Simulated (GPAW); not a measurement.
The system is CdO (Monteponite).

```xyz
2
Lattice="0.0000 2.3495 2.3495 2.3495 0.0000 2.3495 2.3495 2.3495 0.0000" Properties=species:S:1:pos:R:3 pbc="T T T"
Cd    0.0000    0.0000    0.0000
O     2.3495    2.3495    2.3495
```

| Item | Value |
| --- | --- |
| Program | GPAW 26.7.0 |
| Task | relaxation of cell and atoms |
| Functional | RPBE |
| Dispersion | D3(BJ) |
| Potentials or basis | the program's PAW data sets (release 1.2.1) made for this functional |
| Cutoff | 800 eV |
| Basis | pw |
| k mesh | 10 × 10 × 10 |
| Occupations | fermi-dirac, width 0.05 eV |
| Spin | no spin polarisation |

At the start: pressure -11.3 GPa; volume 12.97 Å³/atom.

**Question.** How do energy, volume and symmetry change on relaxing?

**Answer.** Over 4 steps the energy falls by 36.1 meV/atom and the volume is 12.01 Å³/atom (-7.4 %); space group Fm-3m (No. 225, to 0.05 Å).

Step by step:
| step | energy change (eV) | largest force (eV/Å) | pressure (GPa) | volume (Å³) |
| --- | --- | --- | --- | --- |
| 1 | 0.0000 | 0.0000 | -11.33 | 25.94 |
| 2 | -0.0315 | 0.0000 | -8.86 | 25.43 |
| 3 | -0.0713 | 0.0000 | 1.32 | 23.84 |
| 4 | -0.0722 | 0.0000 | -0.11 | 24.03 |

Final structure:
```xyz
2
Lattice="0.0000 2.2904 2.2904 2.2904 0.0000 2.2904 2.2904 2.2904 0.0000" Properties=species:S:1:pos:R:3 pbc="T T T"
Cd    0.0000    0.0000    0.0000
O     2.2904    2.2904    2.2904
```

Caveat: the real-space grid changes only in steps as the cell moves; pairwise dispersion overbinds metals, which lowers pressure and volume.

The RPBE+D3(BJ) cell relaxation behind this (2 atoms in its input) took 1.7 min of wall time on one thread of Arm Neoverse V1. The host was shared, so the time is rough.
